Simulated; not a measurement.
# Diffusion barrier of Ag in ZnS, part 2 of 2

Aim: the barrier when interstitial Ag hops to an equivalent place in ZnS, in a supercell of 16 host sites with charge +1. The ends are relaxed and joined by a climbing-image nudged elastic band.

DFT PBE, scalar-relativistic, plane waves, PAW.

## 7. More of the same log: climbing-image band for the jump of Ag by 3.82 Å

The log, continued (excerpt; [...] marks lines left out):

```text
SCF iter   9: F=—  HF=-41364.342909 eV  |F-HF|=—  |Δ(HF+E_count)|=   1.39e-5  Δρ=1.42e-5  dr2=6.32e-7  ethr=5.27e-9  ⟨swp⟩=2.0  Hψ=1332  notcnv=0  defer=68
[...]
NEB image 3
[...]
NEB image 4
[...]
NEB image 5
[...]
SCF iter  10: F=-41375.371128 eV  HF=-41375.371128 eV  |F-HF|=3.25e-8  |Δ(HF+E_count)|=   1.08e-6  Δρ=3.14e-6  dr2=3.59e-8  ethr=6.17e-11  ⟨swp⟩=4.4  Hψ=2852  notcnv=0
[...]
NEB iter   1: max|band force component| = 9.742e1 eV/Å  barrier→ = 25.1347 eV  barrier← = 25.1347 eV  Δτ_max = 0.2000 Å  (73 SCF iters)
[...]
NEB iter   4: max|band force component| = 9.430e0 eV/Å  barrier→ = 1.6474 eV  barrier← = 1.6474 eV  Δτ_max = 0.1246 Å  (46 SCF iters)
[...]
NEB iter   7: max|band force component| = 6.497e-1 eV/Å  barrier→ = 0.0450 eV  barrier← = 0.0450 eV  Δτ_max = 0.0903 Å  (48 SCF iters)
[...]
NEB iter  10: max|band force component| = 1.021e-1 eV/Å  barrier→ = 0.0230 eV  barrier← = 0.0230 eV  CI = image 1  Δτ_max = 0.0710 Å  (36 SCF iters)
[...]
WARN: NEB end point (image 6): the path dips 0.055099 eV below it before the top, so the barrier from the dip is that much higher. The path crosses a lower well, or the end point is a saddle point, which neb.relax_end_points tests for
[...]
    - { symbol: Zn, position: [0.4779851800700155, 0.5441248499662177, 0.4766148677620983] }
    - { symbol: Zn, position: [0.5152451147481795, 0.019761201214192226, 0.5139142805056992] }
    - { symbol: Zn, position: [0.9991802025925317, 0.5041069558419453, 0.489846492949192] }
    - { symbol: Zn, position: [1.0391109106383172, -0.01622907915240923, 0.47633365508698466] }
    - { symbol: S, position: [0.37199535937586786, 0.39000063220478737, 0.37065852785633374] }
    - { symbol: S, position: [0.3898557857657892, 0.8945587613739114, 0.3885348925444177] }
    - { symbol: S, position: [0.8844359678057712, 0.3890489021853488, 0.34896883630240927] }
    - { symbol: S, position: [0.8853834396997038, 0.8769080594518753, 0.3705844820494477] }
    - { symbol: S, position: [0.35031082599109464, 0.3890462956197742, 0.8831008590566641] }
    - { symbol: S, position: [0.37192083686630817, 0.8769112944008488, 0.8840537116560955] }
    - { symbol: S, position: [0.8625901541263427, 0.3676190430043518, 0.8612529592468242] }
    - { symbol: S, position: [0.8839754418826289, 0.8558382090054113, 0.8826531568186777] }
    - { symbol: Ag, position: [0.6716437813964218, 0.17709436345740537, 0.6703067972868326] }
```

Run time: 12 min. Hardware: 4 threads of Intel Xeon at 2.50GHz (Skylake/Cascade Lake), shared host; peak memory 2.1 GiB.

## 8. The band, image by image

The 5 inner images lie between the fixed ends 0 and 6. Energy is taken from image 0, and the path length is the program's own coordinate along the band.

| image | path (Å) | energy (eV) | Ag17 x y z (Å) | band force (eV/Å) |
| --- | --- | --- | --- | --- |
| 0 | 0.000 | 0.0000 | 4.10 4.11 -6.82 | - |
| 1* | 1.146 | 0.0229 | 4.61 4.62 -7.30 | 0.006 |
| 2 | 2.017 | -0.0382 | 5.09 5.11 -7.76 | 0.013 |
| 3 | 2.889 | -0.0551 | 5.51 5.53 -7.97 | 0.036 |
| 4 | 3.761 | -0.0090 | 5.93 5.96 -7.61 | 0.023 |
| 5 | 4.632 | 0.0178 | 6.42 6.45 -7.13 | 0.003 |
| 6 | 5.503 | 0.0000 | 6.78 6.82 -6.78 | - |

The star marks the climbing image.

image, energy (eV) and a bar:
```
        0      0.000 #####################
        1      0.023 ##############################
        2     -0.038 ######
        3     -0.055 
        4     -0.009 ##################
        5      0.018 ############################
        6      0.000 #####################
```

The top of the band by iteration:

| iteration | highest image above image 0 (eV) | largest band force (eV/Å) |
| --- | --- | --- |
| 1 | 25.1347 | 97.419 |
| 2 | 8.9822 | 38.911 |
| 3 | 4.3277 | 21.048 |
| 4 | 1.6474 | 9.430 |
| 5 | 0.6472 | 4.523 |
| 6 | 0.2172 | 2.007 |
| 7 | 0.0450 | 0.650 |
| 8 | 0.0187 | 0.232 |
| 9 | 0.0235 | 0.174 |
| 10 | 0.0230 | 0.102 |
| 11 | 0.0228 | 0.090 |
| 12 | 0.0229 | 0.036 |

Positions of all images (Å):

```xyz
17
Lattice="0.000 5.442 -5.442 5.442 5.442 0.000 5.442 0.000 -5.442" Properties=species:S:1:pos:R:3 pbc="T T T" image=0 dE=0.0000
Zn    2.721    5.482   -2.761
Zn    0.094    2.668   -2.813
Zn    2.720    8.163   -5.441
Zn    0.038    5.480   -5.443
Zn    5.539    5.540   -5.384
Zn    2.666    2.667   -5.385
Zn    5.482    8.163   -8.203
Zn    2.666    5.539   -8.257
S     4.103    4.103   -4.062
S     6.822    6.826   -4.098
S     4.103    6.861   -6.821
S     6.785    9.543   -6.823
S     6.861    4.104   -6.820
S     9.542    6.785   -6.822
S     6.821    6.821   -9.544
S     9.542    9.544   -9.581
Ag    4.102    4.105   -6.819
17
Lattice="0.000 5.442 -5.442 5.442 5.442 0.000 5.442 0.000 -5.442" Properties=species:S:1:pos:R:3 pbc="T T T" image=1 dE=0.0229
Zn    2.732    5.417   -2.661
Zn    0.117    2.511   -2.805
Zn    2.563    8.012   -5.252
Zn   -0.033    5.416   -5.425
Zn    5.555    5.563   -5.195
Zn    2.904    2.912   -5.601
Zn    5.409    8.181   -8.104
Zn    2.504    5.567   -8.248
S     4.140    4.147   -4.042
S     6.983    6.990   -4.236
S     4.017    6.931   -6.713
S     6.789    9.591   -6.835
S     6.923    4.024   -6.713
S     9.584    6.797   -6.835
S     6.688    6.695   -9.382
S     9.461    9.469   -9.615
Ag    4.612    4.619   -7.303
17
Lattice="0.000 5.442 -5.442 5.442 5.442 0.000 5.442 0.000 -5.442" Properties=species:S:1:pos:R:3 pbc="T T T" image=2 dE=-0.0382
Zn    2.803    5.415   -2.626
Zn    0.069    2.584   -2.731
Zn    2.542    7.998   -5.216
Zn   -0.043    5.412   -5.467
Zn    5.509    5.523   -5.234
Zn    2.835    2.848   -5.506
Zn    5.401    8.259   -8.069
Zn    2.570    5.524   -8.174
S     4.122    4.135   -4.048
S     6.918    6.932   -4.140
S     4.007    6.965   -6.666
S     6.823    9.579   -6.789
S     6.951    4.021   -6.666
S     9.566    6.837   -6.789
S     6.682    6.696   -9.350
S     9.443    9.456   -9.620
Ag    5.092    5.106   -7.765
17
Lattice="0.000 5.442 -5.442 5.442 5.442 0.000 5.442 0.000 -5.442" Properties=species:S:1:pos:R:3 pbc="T T T" image=3 dE=-0.0551
Zn    2.817    5.426   -2.659
Zn    0.024    2.644   -2.635
Zn    2.760    8.222   -5.264
Zn    0.005    5.467   -5.480
Zn    5.427    5.447   -5.260
Zn    2.697    2.716   -5.411
Zn    5.407    8.279   -8.101
Zn    2.624    5.485   -8.077
S     4.044    4.063   -4.049
S     6.806    6.826   -4.035
S     3.978    6.895   -6.660
S     6.799    9.521   -6.748
S     6.875    3.997   -6.660
S     9.502    6.818   -6.748
S     6.834    6.854   -9.533
S     9.528    9.548   -9.458
Ag    5.507    5.526   -7.968
17
Lattice="0.000 5.442 -5.442 5.442 5.442 0.000 5.442 0.000 -5.442" Properties=species:S:1:pos:R:3 pbc="T T T" image=4 dE=-0.0090
Zn    2.900    5.365   -2.741
Zn    0.035    2.684   -2.619
Zn    2.902    8.370   -5.184
Zn    0.037    5.505   -5.442
Zn    5.353    5.379   -5.193
Zn    2.562    2.587   -5.539
Zn    5.340    8.368   -8.183
Zn    2.658    5.503   -8.062
S     3.930    3.956   -4.170
S     6.749    6.775   -4.031
S     3.920    6.903   -6.663
S     6.745    9.534   -6.796
S     6.877    3.945   -6.663
S     9.508    6.771   -6.796
S     6.873    6.898   -9.619
S     9.655    9.680   -9.328
Ag    5.933    5.959   -7.607
17
Lattice="0.000 5.442 -5.442 5.442 5.442 0.000 5.442 0.000 -5.442" Properties=species:S:1:pos:R:3 pbc="T T T" image=5 dE=0.0178
Zn    2.914    5.351   -2.789
Zn    0.013    2.752   -2.654
Zn    2.834    8.308   -5.274
Zn    0.013    5.487   -5.391
Zn    5.322    5.354   -5.194
Zn    2.566    2.598   -5.544
Zn    5.319    8.388   -8.232
Zn    2.720    5.487   -8.096
S     3.910    3.942   -4.202
S     6.743    6.775   -4.013
S     3.983    6.875   -6.710
S     6.742    9.570   -6.811
S     6.843    4.014   -6.710
S     9.538    6.773   -6.811
S     6.842    6.873   -9.570
S     9.600    9.631   -9.394
Ag    6.420    6.452   -7.132
17
Lattice="0.000 5.442 -5.442 5.442 5.442 0.000 5.442 0.000 -5.442" Properties=species:S:1:pos:R:3 pbc="T T T" image=6 dE=0.0000
Zn    2.776    5.385   -2.776
Zn   -0.040    2.760   -2.721
Zn    2.722    8.203   -5.403
Zn   -0.038    5.443   -5.404
Zn    5.346    5.384   -5.345
Zn    2.777    2.815   -5.345
Zn    5.348    8.255   -8.216
Zn    2.722    5.441   -8.164
S     4.062    4.098   -4.059
S     6.782    6.821   -4.023
S     4.023    6.820   -6.781
S     6.785    9.581   -6.783
S     6.782    4.062   -6.782
S     9.542    6.823   -6.784
S     6.785    6.822   -9.542
S     9.506    9.544   -9.506
Ag    6.783    6.819   -6.779
```

## 9. What came out

The summary covers parts 1 to 2.

| quantity | value |
| --- | --- |
| barrier forwards | 0.023 eV |
| barrier backwards | 0.023 eV |
| second end relative to first | 0.000 eV |
| highest image | 1 of 0 to 6, climbing |
| band iterations | 12 |
| neighbours of Ag at the start; at the top | 4 Zn at 2.49 Å, 6 S at 2.76 Å; 3 S at 2.46 Å, 1 Zn at 2.49 Å, 2 Zn at 2.50 Å, 1 Zn at 2.95 Å |
| step 4, run with xc pbe96 (against step 2) | refused |

**Reading.** Along this path the system climbs 0.023 eV from the first end (0.9 kT at 300 K). The ends differ by 1 meV at most. The band dips to -0.06 eV at image 3, below both ends, so a lower minimum lies on the way, and the climb from that dip is 0.08 eV. The input switches the test of curvatures off, so the top was not shown to be a first-order saddle. An image lies below the start, so the start is not the lowest place along this path. In a cell of 16 sites the barrier is good to about a tenth of an eV.
